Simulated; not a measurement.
Crystal: CrBr2.

```
Br Cr
1.0
     3.74467   -1.83106    0.00000
     3.74467    1.83106    0.00000
    -0.72685    0.00000    6.46595
Br Cr
2 1
Direct
  0.35423 0.35423 0.76677
  0.64577 0.64577 0.23323
  0.00000 0.00000 0.00000
```

The cell is a database's computed one.

Program: an electronic-structure code. Alike in all runs: potentials or basis built-in PAW; spin collinear, ferromagnetic start; cell as given; smearing fermi-dirac 0.05 eV. Hardware: 2 threads of Intel(R) Xeon(R) Platinum 8488C (Sapphire Rapids), on a shared host.

Question: Order these runs on this cell by their wall time, lowest first.
A. task projected density of states; level PBEsol+U; U Cr d U = 4 eV; k mesh 8 × 8 × 4; cutoff (eV) 420; hubbard projectors ortho-atomic (the default); double counting fll (the default); mesh quality not flagged
B. task projected density of states; level PBEsol+U; U Cr d U = 6 eV; k mesh 8 × 8 × 4; cutoff (eV) 420; hubbard projectors ortho-atomic (the default); double counting fll (the default); mesh quality not flagged
C. task band structure; level r2SCAN50; k mesh 4 × 4 × 2; cutoff (eV) 500; points for each segment of the path 4; mesh quality coarse
D. task band structure; level HSE03; k mesh 4 × 4 × 2; cutoff (eV) 420; points for each segment of the path 4; mesh quality coarse

Answer: A (22 s), B (48 s), D (210 s), C (710 s).

Caveats: some runs use coarse meshes; the magnetic or orbital state may not be the lowest; the density of states is complete only up to the lowest level of the last band computed (some runs).

Not every run made on this cell is shown here.
